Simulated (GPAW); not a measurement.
Input of a GPAW 26.7.0 run:

Contents of run.py:

```python
import spglib
from ase import Atoms
from ase.eos import EquationOfState
from ase.io import Trajectory, read
from ase.units import GPa
from gpaw import GPAW, PW, setup_paths

setup_paths.insert(0, '.')

atoms = read('LiCl.cif')
cell, positions, numbers = spglib.find_primitive(
    (atoms.cell[:], atoms.get_scaled_positions(), atoms.numbers), symprec=1e-4)
atoms = Atoms(numbers, cell=cell, scaled_positions=positions, pbc=True)

traj = Trajectory('eos.traj', 'w')
volumes, energies = [], []
for x in [0.94, 0.96, 0.98, 1.0, 1.02, 1.04, 1.06]:
    a = atoms.copy()
    a.set_cell(atoms.cell * x**(1 / 3), scale_atoms=True)
    calc = GPAW(mode=PW(800),
                xc='LDA',
                kpts={'size': (7, 7, 7), 'gamma': True},
                occupations={'name': 'fermi-dirac', 'width': 0.05},
                setups={'Cl': 'jth', 'Li': 'jth'},
                nbands=-7,
                convergence={'density': 1e-05, 'energy': 1e-05},
                maxiter=150,
                txt=f'eos-{x:.2f}.txt')
    a.calc = calc
    energies.append(a.get_potential_energy(force_consistent=True))
    volumes.append(a.get_volume())
    p = -a.get_stress()[:3].mean() / GPa
    calc.write(f'eos-{x:.2f}.gpw')
    traj.write(a)
    print(f'{x:.2f} {volumes[-1]:10.4f} A^3 {energies[-1]:14.6f} eV {p:9.3f} GPa', flush=True)

v0, e0, B = EquationOfState(volumes, energies, eos='birchmurnaghan').fit()
print(f'V0 = {v0:.4f} A^3, E0 = {e0:.6f} eV, B0 = {B / GPa:.2f} GPa')
```

Contents of LiCl.cif:

```cif
data_LiCl
_cell_length_a 5.12954000
_cell_length_b 5.12954000
_cell_length_c 5.12954000
_cell_angle_alpha 90.00000000
_cell_angle_beta 90.00000000
_cell_angle_gamma 90.00000000
_space_group_name_H-M_alt 'Fm-3m'
_space_group_name_Hall '-F 4 2 3'
_space_group_IT_number 225
loop_
_space_group_symop_operation_xyz
'x,y,z'
'-x,-y,-z'
'-y,x,z'
'y,-x,-z'
'-x,-y,z'
'x,y,-z'
'y,-x,z'
'-y,x,-z'
'x,-y,-z'
'-x,y,z'
'-y,-x,-z'
'y,x,z'
'-x,y,-z'
'x,-y,z'
'y,x,-z'
'-y,-x,z'
'z,x,y'
'-z,-x,-y'
'z,-y,x'
'-z,y,-x'
'z,-x,-y'
'-z,x,y'
'z,y,-x'
'-z,-y,x'
'-z,x,-y'
'z,-x,y'
'-z,-y,-x'
'z,y,x'
'-z,-x,y'
'z,x,-y'
'-z,y,x'
'z,-y,-x'
'y,z,x'
'-y,-z,-x'
'x,z,-y'
'-x,-z,y'
'-y,z,-x'
'y,-z,x'
'-x,z,y'
'x,-z,-y'
'-y,-z,x'
'y,z,-x'
'-x,-z,-y'
'x,z,y'
'y,-z,-x'
'-y,z,x'
'x,-z,y'
'-x,z,-y'
'x,y+1/2,z+1/2'
'-x,-y+1/2,-z+1/2'
'-y,x+1/2,z+1/2'
'y,-x+1/2,-z+1/2'
'-x,-y+1/2,z+1/2'
'x,y+1/2,-z+1/2'
'y,-x+1/2,z+1/2'
'-y,x+1/2,-z+1/2'
'x,-y+1/2,-z+1/2'
'-x,y+1/2,z+1/2'
'-y,-x+1/2,-z+1/2'
[... 41 lines left out ...]
'-x+1/2,-y,z+1/2'
'x+1/2,y,-z+1/2'
'y+1/2,-x,z+1/2'
'-y+1/2,x,-z+1/2'
'x+1/2,-y,-z+1/2'
'-x+1/2,y,z+1/2'
'-y+1/2,-x,-z+1/2'
'y+1/2,x,z+1/2'
'-x+1/2,y,-z+1/2'
'x+1/2,-y,z+1/2'
'y+1/2,x,-z+1/2'
'-y+1/2,-x,z+1/2'
'z+1/2,x,y+1/2'
'-z+1/2,-x,-y+1/2'
'z+1/2,-y,x+1/2'
'-z+1/2,y,-x+1/2'
'z+1/2,-x,-y+1/2'
'-z+1/2,x,y+1/2'
'z+1/2,y,-x+1/2'
'-z+1/2,-y,x+1/2'
'-z+1/2,x,-y+1/2'
'z+1/2,-x,y+1/2'
'-z+1/2,-y,-x+1/2'
'z+1/2,y,x+1/2'
'-z+1/2,-x,y+1/2'
'z+1/2,x,-y+1/2'
'-z+1/2,y,x+1/2'
'z+1/2,-y,-x+1/2'
'y+1/2,z,x+1/2'
'-y+1/2,-z,-x+1/2'
'x+1/2,z,-y+1/2'
'-x+1/2,-z,y+1/2'
'-y+1/2,z,-x+1/2'
'y+1/2,-z,x+1/2'
'-x+1/2,z,y+1/2'
'x+1/2,-z,-y+1/2'
'-y+1/2,-z,x+1/2'
'y+1/2,z,-x+1/2'
'-x+1/2,-z,-y+1/2'
'x+1/2,z,y+1/2'
'y+1/2,-z,-x+1/2'
'-y+1/2,z,x+1/2'
'x+1/2,-z,y+1/2'
'-x+1/2,z,-y+1/2'
'x+1/2,y+1/2,z'
'-x+1/2,-y+1/2,-z'
'-y+1/2,x+1/2,z'
'y+1/2,-x+1/2,-z'
'-x+1/2,-y+1/2,z'
'x+1/2,y+1/2,-z'
'y+1/2,-x+1/2,z'
'-y+1/2,x+1/2,-z'
'x+1/2,-y+1/2,-z'
'-x+1/2,y+1/2,z'
'-y+1/2,-x+1/2,-z'
'y+1/2,x+1/2,z'
'-x+1/2,y+1/2,-z'
'x+1/2,-y+1/2,z'
'y+1/2,x+1/2,-z'
'-y+1/2,-x+1/2,z'
'z+1/2,x+1/2,y'
'-z+1/2,-x+1/2,-y'
'z+1/2,-y+1/2,x'
'-z+1/2,y+1/2,-x'
'z+1/2,-x+1/2,-y'
'-z+1/2,x+1/2,y'
'z+1/2,y+1/2,-x'
'-z+1/2,-y+1/2,x'
'-z+1/2,x+1/2,-y'
'z+1/2,-x+1/2,y'
'-z+1/2,-y+1/2,-x'
'z+1/2,y+1/2,x'
'-z+1/2,-x+1/2,y'
'z+1/2,x+1/2,-y'
'-z+1/2,y+1/2,x'
'z+1/2,-y+1/2,-x'
'y+1/2,z+1/2,x'
'-y+1/2,-z+1/2,-x'
'x+1/2,z+1/2,-y'
'-x+1/2,-z+1/2,y'
'-y+1/2,z+1/2,-x'
'y+1/2,-z+1/2,x'
'-x+1/2,z+1/2,y'
'x+1/2,-z+1/2,-y'
'-y+1/2,-z+1/2,x'
'y+1/2,z+1/2,-x'
'-x+1/2,-z+1/2,-y'
'x+1/2,z+1/2,y'
'y+1/2,-z+1/2,-x'
'-y+1/2,z+1/2,x'
'x+1/2,-z+1/2,y'
'-x+1/2,z+1/2,-y'
loop_
_atom_site_label
_atom_site_type_symbol
_atom_site_symmetry_multiplicity
_atom_site_Wyckoff_symbol
_atom_site_fract_x
_atom_site_fract_y
_atom_site_fract_z
_atom_site_occupancy
Cl1 Cl 4 b 0.5000000000 0.0000000000 0.0000000000 1
Li1 Li 4 a 0.0000000000 0.0000000000 0.0000000000 1
```

Potentials or basis: JTH PAW 2.0, LDA, pw.

Run with:

```sh
$ OMP_NUM_THREADS=1 python run.py
```

What does it give for the equilibrium volume?

15.40 Å³/atom (rough: see the caveat).

Predict the bulk modulus.

45 GPa (rough).

Energy against volume, from the lowest point:
```tsv
volume (Å³/atom)	energy (meV/atom)
15.859	0.00
16.196	3.20
16.534	8.24
16.871	14.03
17.209	21.24
17.546	29.10
17.883	37.88
```

Caveat: the minimum lies near or beyond the end of the volumes run; the program truncates these outside data sets.

Timing: the LDA equation of state behind this (2 atoms in its input) took 23 s on one thread of AMD EPYC 9R45 (Zen 5). The host was shared, so the time is rough.
